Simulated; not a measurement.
# Zone-centre phonons of TaRu at 2 GPa: input and output

Level of theory: DFT PBEsol, scalar-relativistic, plane waves, PAW.

Launched with:
```bash
dft run input.yaml --threads 1 --pin off --max-ram 3072MiB --backend cpu --events-out ev --progress --plain --runs-dir out
```

Input (bare energies are in eV):
```yaml
crystal:
  lattice:
    - [3.0208564147, 0.0, 0.0]
    - [0.0, 3.0208564147, 0.0]
    - [0.0, 0.0, 3.3732592207]
  atoms:
    - { symbol: Ta, position: [0.5, 0.5, 0.5] }
    - { symbol: Ru, position: [0.0, 0.0, 0.0] }
basis:
  ecutwfc: 420
kpoints:
  mp_grid: { grid: [14, 14, 12] }
hamiltonian:
  xc: pbesol
scf:
  occupations: { method: fermi_dirac, width: 0.15 }
output:
  eigenvalues: true
phonons:
  method: dfpt
  eigenvectors: true
```

The end of the output:
```
--- Phonons (Γ-DFPT): 4 representative perturbations + reference, on 448 of 2352 k-points (Σ response iterations 12) ---
  k mesh reduced under 8 symmetry operations, with k and −k counted as one. Each operation leaves every solved displacement unchanged or reverses it
  ASR residual: 2.258e-3 → 0.000e0 eV/Å²; symmetrization residual: 3.647e-6 eV/Å²
  ASR residual per site (eV/Å²): 1.39e-3 2.26e-3
  Γ frequencies (cm⁻¹): 0.00 0.00 0.00 154.36 156.81 156.81
  non-analytic LO–TO correction: not included (Born effective charges unavailable; polar crystals: no LO–TO splitting at Γ)
```

It took 2.5 min on 1 thread of AMD EPYC 7R43 64-Core Processor (Zen 3), with other jobs on the host, peak memory 1.1 GiB.

In a metal, frequencies and elastic constants depend on the k mesh and the smearing, soft modes and shear constants most. Spin–orbit coupling is left out, which can shift energies with elements as heavy as these.